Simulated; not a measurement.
## Structure optimisation: calcium, fcc

These are results of DFT, revPBE, plane waves (420 eV) with PAW, scalar-relativistic, not measurements. The PAW files were generated under PBE, with cores re-solved for the functional.

k-point mesh 10×10×10, Fermi-Dirac smearing 0.1 eV, no spin polarisation. Cell and atoms relax.

Starting structure:

```yaml
crystal:
  lattice:
    - [0.0, 2.7942, 2.7942]
    - [2.7942, 0.0, 2.7942]
    - [2.7942, 2.7942, 0.0]
  atoms:
    - { symbol: Ca, position: [0.0, 0.0, 0.0] }
hamiltonian:
  xc: revpbe
  pseudopotentials:
    kind: paw
    paw:
      Ca: "pseudopotentials/Ca.paw"
basis:
  ecutwfc: 420
  fft_grid_basis: typed
kpoints:
  mp_grid: { grid: [10, 10, 10], shift: [0, 0, 0] }
magnetization:
  spin_polarized: false
scf:
  occupations: { method: fermi_dirac, width: 0.1 }
relax:
  max_steps: 60
  f_tol: 0.01
  cell: {}
```

Task: The pressure at the start is 0.1 GPa. By how much does the volume change?

Result: From 43.63 to 43.93 Å³ per atom, 0.7 %. The final cell has a = 5.601 Å.

Task: How much energy does the relaxation gain?

Result: 0.1 meV per atom.

Path of the relaxation (the plane waves are chosen anew near the end, which can shift the energy a little):

```csv
step,E − E(final) (meV/atom),V (Å³/atom),P (GPa),max force (eV/Å)
0,0.11,43.632,0.11,0.000
1,0.04,43.759,0.06,0.000
2,0.01,43.928,0.00,0.000
3,0.00,43.928,0.00,0.000
```

Run time: the revPBE relaxation behind this needed 5.9 s of wall time on one thread (processor not recorded). The program was a development build.
